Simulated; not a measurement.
## ZrPbO₃ (Amm2)

Computed with DFT r2SCAN, scalar-relativistic, plane waves, PAW.

Settings: cutoff 500 eV, Γ-centred mesh 6×6×6 on the computed 5-atom cell, Gaussian smearing of 0.02 eV; no spin polarisation.

The structure is relaxed at this level of theory with its symmetry kept. Whether it is the stable form of this composition wasn't checked.

It takes space group Amm2 (No. 38, orthorhombic). Conventional cell: a = 4.135 Å, b = 5.894 Å, c = 6.022 Å, α = 90.00°, β = 90.00°, γ = 90.00°. Zr (site symmetry mm2) is surrounded by 6 O at 2.02 to 2.22 Å. Pb (site symmetry mm2) is surrounded by 5 O at 2.34 to 2.65 Å. Around O (site symmetry m) lie 2 Zr at 2.02 to 2.22 Å. Around O (site symmetry mm2) lie 2 Zr at 2.09 Å and 1 Pb at 2.34 Å.

| Quantity | Value |
| --- | --- |
| Volume per atom | 99.0 bohr³ |
| Formation energy from the elements' standard states (uncorrected) | -2.706 eV/atom |
| Generalised Kohn–Sham band gap | 3.12 eV, indirect from Z to S |
| Löwdin character of the top 1 eV of the valence band | O 2p 86 %, Pb 6s 7 % |
| Löwdin character of the lowest 1 eV of the conduction band | Pb 6p 58 %, Zr 4d 20 %, O 2p 8 %, O 2s 8 % |
| Electron masses at the edge by Cartesian direction of the standard setting (m_e; degenerate bands sorted by energy; no spin-orbit coupling) | x: 0.41; y: 0.33; z: 0.33 |
| Hole masses at the edge by Cartesian direction of the standard setting (m_e; degenerate bands sorted by energy; no spin-orbit coupling) | x: 0.35; y: 0.96; z: 0.92 |
| Bulk modulus | 131 GPa |
| Its pressure derivative | 5.8 |
| Bader charges (e) | Zr (1 in the cell) 2.66, Pb (1 in the cell) 1.38, O (2 in the cell) -1.35, O (1 in the cell) -1.34 |

Spin-orbit coupling is left out, which matters for the bands of heavy elements.

Cost: 8 runs of about 17 core-minutes in all, on Arm Neoverse V1 (shared hosts).